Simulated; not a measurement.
A plane-wave DFT run (scalar-relativistic PAW potentials unless the input names others): input and command.

```yaml
crystal:
  lattice:
    - [0.0, 3.7309075359, 3.7309075359]
    - [3.7309075359, 0.0, 3.7309075359]
    - [3.7309075359, 3.7309075359, 0.0]
  atoms:
    - { symbol: Hf, position: [0.0, 0.0, 0.0] }
    - { symbol: Hf, position: [0.25, 0.25, 0.25] }
    - { symbol: V, position: [0.625, 0.625, 0.625] }
    - { symbol: V, position: [0.125, 0.625, 0.625] }
    - { symbol: V, position: [0.625, 0.625, 0.125] }
    - { symbol: V, position: [0.625, 0.125, 0.625] }
basis:
  xc_grid: 2
kpoints:
  mp_grid: { grid: [8, 8, 8] }
hamiltonian:
  xc: pbe
  pseudopotentials: { kind: paw, source: jth }
scf:
  occupations: { method: gaussian, width: 0.1 }
output:
  forces: true
  eigenvalues: true
  stress: true
```

```bash
dft run input.yaml --threads 1 --pin off --max-ram 2560MiB --backend cpu --events-out ev --progress --plain --runs-dir out
```

Abridged log:
```
Warning: <dir> the checks of this Hf dataset prove no rule for summing its radial tables, as where they were carried onto another mesh than they were made on, and Gregory's rule is taken, under which a leading mesh point left out moves its sums only by what lay on the interval it spanned. ...
Warning: <dir> the checks of this V dataset prove no rule for summing its radial tables, as where they were carried onto another mesh than they were made on, and Gregory's rule is taken, under which a leading mesh point left out moves its sums only by what lay on the interval it spanned. ...
Pseudopotentials: kind: paw
Pseudopotential: Hf, paw, valence charge 12, recommended cutoff 1230 eV (normal)
Pseudopotential: V, paw, valence charge 13, recommended cutoff 1410 eV (normal)
Functional definition: PBE
Crystal: 6 atoms, lattice volume = 103.866 Å³
Basis set: ecut = 1410 eV, 12387 PW (Γ), exchange–correlation on 144×144×144 points (8 copies of the dense FFT grid, shifted against one another)
Bands: 46, of which v1, the nominal top of the filled ones, is band 38 counted from 1 (37 counted from 0)
Symmetry: 48 space group operations
Space group: Fd-3m (ITA 227), of the structure as read, at distance tolerance 4.7e-5 Å
k-points: 29 of 512
Initial density: superposition of atomic densities (chi_scale 0.1, normalization cell, long waves kept (reshape's long-wave potential 0.00 eV rms))
Initial wavefunctions: pseudopotential atomic-orbital guess
Functional: x = pbe(κ = 0.804, μ = 0.21951497), c = pbe(β = 0.06672455)
SCF iter   1: F=—  HF=-30593.965411 eV  |F-HF|=—  |Δ(HF+E_count)|=         —  Δρ=6.40e-2  dr2=4.13e0  ethr=3.10e-3  ⟨swp⟩=3.9  Hψ=5189  notcnv=0
SCF iter   2: F=—  HF=-30592.899746 eV  |F-HF|=—  |Δ(HF+E_count)|=    1.07e0  Δρ=2.91e-2  dr2=1.08e0  ethr=3.10e-3  ⟨swp⟩=2.2  Hψ=2130  notcnv=0  defer=47
SCF iter   3: F=—  HF=-30592.595426 eV  |F-HF|=—  |Δ(HF+E_count)|=   3.04e-1  Δρ=5.37e-3  dr2=3.94e-2  ethr=1.42e-3  ⟨swp⟩=3.0  Hψ=1938  notcnv=0  defer=47
SCF iter   4: F=—  HF=-30592.587822 eV  |F-HF|=—  |Δ(HF+E_count)|=   7.60e-3  Δρ=1.12e-3  dr2=1.13e-3  ethr=5.19e-5  ⟨swp⟩=2.1  Hψ=1905  notcnv=0  defer=43
SCF iter   5: F=—  HF=-30592.587593 eV  |F-HF|=—  |Δ(HF+E_count)|=   2.29e-4  Δρ=3.39e-4  dr2=1.91e-4  ethr=1.49e-6  ⟨swp⟩=2.0  Hψ=2404  notcnv=0  defer=43
SCF iter   6: F=—  HF=-30592.587554 eV  |F-HF|=—  |Δ(HF+E_count)|=   3.86e-5  Δρ=7.59e-5  dr2=8.64e-6  ethr=2.51e-7  ⟨swp⟩=2.1  Hψ=1841  notcnv=0  defer=43
SCF iter   7: F=—  HF=-30592.587663 eV  |F-HF|=—  |Δ(HF+E_count)|=   1.08e-4  Δρ=1.69e-5  dr2=5.56e-7  ethr=1.14e-8  ⟨swp⟩=2.0  Hψ=1702  notcnv=0  defer=43
SCF iter   8: F=-30592.587663 eV  HF=-30592.587663 eV  |F-HF|=4.93e-9  |Δ(HF+E_count)|=   7.92e-8  Δρ=3.83e-6  dr2=1.71e-8  ethr=1.32e-10  ⟨swp⟩=11.4  Hψ=6467  notcnv=0
SCF 1 converged in 8 iterations: F = -30592.587663 eV  dr2 = 1.71e-8
SCF converged after 8 iterations
Free energy (F): -30592.587663 eV
Harris-Foulkes:  -30592.587663 eV  (|F-HF|=4.93e-9)
Internal energy: -30592.499007 eV  (E = F + TS)
E sigma→0 (E₀):  -30592.543335 eV
Entropy (-TS):   -0.088656 eV (-14.776 meV/atom)
Fermi energy:    14.779578 eV
--- Forces (eV/Å), atoms counted from 1 ---
  atom   1  Hf     0.00000000     0.00000000     0.00000000
  atom   2  Hf     0.00000000     0.00000000     0.00000000
  atom   3  V      0.00000000     0.00000000     0.00000000
  atom   4  V      0.00000000     0.00000000     0.00000000
  atom   5  V      0.00000000     0.00000000     0.00000000
  atom   6  V      0.00000000     0.00000000     0.00000000
--- Stress (GPa, compression-positive) ---
       -7.263443       0.000000       0.000000
        0.000000      -7.263443       0.000000
        0.000000       0.000000      -7.263443
  P = ⅓ Tr σ = -7.2634 GPa (-72.634 kbar)
```

Apart from outputs and empty bands, the input differs from a reference run on usual settings in hamiltonian.pseudopotentials: not typed → {"kind": "paw", "source": "jth"}; basis.xc_grid: not typed → 2; basis.ecutwfc: 420 → not typed. The reference, at the same geometry (not necessarily relaxed), gave pressure -7.46 GPa, largest force 0.000 eV/Å, no gap on the mesh. This run converged in 8 SCF iterations (reference: 7) with a total energy on another zero, pressure -7.26 GPa, largest force 0.000 eV/Å, no gap on the mesh.

It took 47 s on 1 thread of Arm Neoverse V1, with other jobs on the host, peak memory 1 GiB.